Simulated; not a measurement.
**Two runs on BePd**

The cell is COD entry 9008808, as deposited and not checked against the literature; nothing was relaxed. The listed cell was then made from it by scaling, straining or moving an atom.

First run: DFT, PBE, all-electron LAPW, scalar-relativistic.

Command: `dft run input.yaml --threads 1 --pin off --max-ram 2048MiB --backend cpu --events-out ev --progress --plain --runs-dir out` The run took about 12 s on 1 thread of a shared machine.

```yaml
crystal:
  lattice:
    - [2.7941202365, 0.0, 0.0]
    - [0.0, 2.7941202365, 0.0]
    - [0.0, 0.0, 2.7941202365]
  atoms:
    - { symbol: Be, position: [0.0, 0.0, 0.0] }
    - { symbol: Pd, position: [0.5, 0.5, 0.5] }
kpoints:
  mp_grid: { grid: [12, 12, 12] }
scf:
  occupations: { method: fermi_dirac, width: 0.08 }
hamiltonian:
  xc: pbe
  pseudopotentials: { kind: all_electron, lapw: { basis_error: 0.001 } }
output:
  forces: true
  stress: true
  eigenvalues: true
```

Result: converged; pressure 7.06 GPa; no gap on the k mesh; 7 SCF iterations.

Spin polarisation is left out, and whether a magnetic state lies lower isn't shown here.

The input is then changed:

```diff
@@ -10,8 +10,9 @@
   mp_grid: { grid: [12, 12, 12] }
 scf:
-  occupations: { method: fermi_dirac, width: 0.08 }
+  occupations: { method: fermi_dirac, width: 0.2 }
 hamiltonian:
   xc: pbe
   pseudopotentials: { kind: all_electron, lapw: { basis_error: 0.001 } }
+  hubbard: { sites: [{ species: Pd, l: d, u_eff: 2.0 }], double_counting: fll }
 output:
   forces: true
```

What does the second run give?

It converged; pressure 7.09 GPa; no gap on the k mesh; 7 SCF iterations.
